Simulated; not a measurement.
**LaZn: strain and displacement**

```
La Zn
1.0
     3.75622    0.00000    0.00000
     0.00000    3.75622    0.00000
     0.00000    0.00000    3.75622
La Zn
1 1
Direct
  0.00000 0.00000 0.00000
  0.50000 0.50000 0.50000
```

Atom numbers follow the list: La1, Zn2.

The conventional cell has a = 3.756 Å, b = 3.756 Å, c = 3.756 Å, α = 90.00°, β = 90.00°, γ = 90.00°. La (atom 1) is surrounded by 8 Zn at 3.25 Å. Zn (atom 2) has 8 La at 3.25 Å as nearest neighbours.

Structure from Materials Project entry mp-2615 (possibly hypothetical), not relaxed further.

No spin–orbit coupling, which matters for the heavy atoms here.

The calculation used DFT, PBE, all-electron PAW with datasets made for the crystal, scalar-relativistic.

Settings: a Γ-centred 9×9×9 k mesh, Fermi–Dirac smearing of 0.08 eV, cutoff 260 eV (chosen by the program for this cell), no spin polarisation.

The unchanged cell is at 0.44 GPa, so energy changes include a term −P ΔV where the volume moves.

In a metal, stresses and small energies carry noise from the k mesh.

x, y and z are the Cartesian axes of the cell as listed; fractional coordinates follow a strain, and an engineering shear is twice the off-diagonal strain component.

Problem. One change gave: energy change +7 meV/atom; stress change (xx, yy, zz, yz, xz, xy) 0.11, 0.11, 0.11, -0.90, -0.90, -0.90 GPa, compression positive. Which change was it?
A. atom 2 (Zn) moved by (0.0693, 0.0693, 0.0693) Å
B. equal xy, yz and zx engineering shear strains of +3 %
C. x and y strained by +1.5 %, z held

Solution. B. For x and y strained by +1.5 %, z held: energy change +2 meV/atom; stress change (xx, yy, zz, yz, xz, xy) -1.50, -1.50, -1.06, 0.00, 0.00, 0.00 GPa, compression positive. For atom 2 (Zn) moved by (0.0693, 0.0693, 0.0693) Å: energy change +8 meV/atom; stress change (xx, yy, zz, yz, xz, xy) 0.16, 0.16, 0.16, 0.13, 0.13, 0.13 GPa, compression positive; change of the force on Zn2 (-0.148, -0.148, -0.148) eV/Å.

Problem. What force constant does this one finite step give for Zn2 along its displacement (all its periodic images move with it)?

Solution. k = −ΔF·u/|u|² = 2.13 eV/Å², so the force pulls the atom back.

Cost: 4 timed runs behind this (inputs of 2 atoms) took 13 to 37 s of wall time each, on one thread (processor not recorded). The program was a development build.
